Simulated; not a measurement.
# How long does this run take?

```yaml
crystal:
  lattice:
    - [7.4060479587, 0.0, 0.0]
    - [0.0, 6.2075269, 0.0]
    - [-1.9339941983, 0.0, 7.4292709082]
  atoms:
    - { symbol: Sr, position: [0.60489561, 0.25, 0.64927864] }
    - { symbol: Sr, position: [0.39510439, 0.75, 0.35072136] }
    - { symbol: Sr, position: [0.63132751, 0.25, 0.15758314] }
    - { symbol: Sr, position: [0.36867249, 0.75, 0.84241686] }
    - { symbol: Bi, position: [0.11295548, 0.25, 0.5362585] }
    - { symbol: Bi, position: [0.88704452, 0.75, 0.4637415] }
    - { symbol: Bi, position: [0.12919948, 0.25, 0.02404192] }
    - { symbol: Bi, position: [0.87080052, 0.75, 0.97595808] }
    - { symbol: O, position: [0.98967907, 0.75, 0.74954793] }
    - { symbol: O, position: [0.31177458, 0.4904722, 0.57172478] }
    - { symbol: O, position: [0.31177458, 0.0095278, 0.57172478] }
    - { symbol: O, position: [0.01032093, 0.25, 0.25045207] }
    - { symbol: O, position: [0.68822542, 0.9904722, 0.42827522] }
    - { symbol: O, position: [0.68822542, 0.5095278, 0.42827522] }
    - { symbol: O, position: [0.32623552, 0.0094387, 0.09054079] }
    - { symbol: O, position: [0.32623552, 0.4905613, 0.09054079] }
    - { symbol: O, position: [0.67376448, 0.9905613, 0.90945921] }
    - { symbol: O, position: [0.67376448, 0.5094387, 0.90945921] }
kpoints:
  mp_grid: { grid: [3, 4, 3] }
scf:
  occupations: { method: fermi_dirac, width: 0.02 }
hamiltonian:
  xc: pbe
  pseudopotentials: { kind: paw, frozen_core: stored }
output:
  forces: true
  stress: true
  populations: true
  efg:
    quadrupole_moments_barn: { Sr: 0.305, Bi: -0.516, O: -0.02558 }
    contact_densities: true
```

```sh
dft run input.yaml --threads 1 --pin off --max-ram 2560MiB --backend cpu --events-out ev --progress --plain --runs-dir out
```

It runs on 1 thread of Arm Neoverse V2 (aarch64; 28 cores open to the job, memory cap 2.5 GiB, no GPU), a shared host with a load of 0.7 a core.

Question: Estimate the wall time and the peak memory.

Answer: About 57 s of wall time (57 s of CPU time) and 0.75 GiB. The run holds 160 valence electrons in 98 bands, about 6699 plane waves a k-point and 15 irreducible k-points, and took 8 SCF iterations. Times on a shared host vary by tens of per cent.
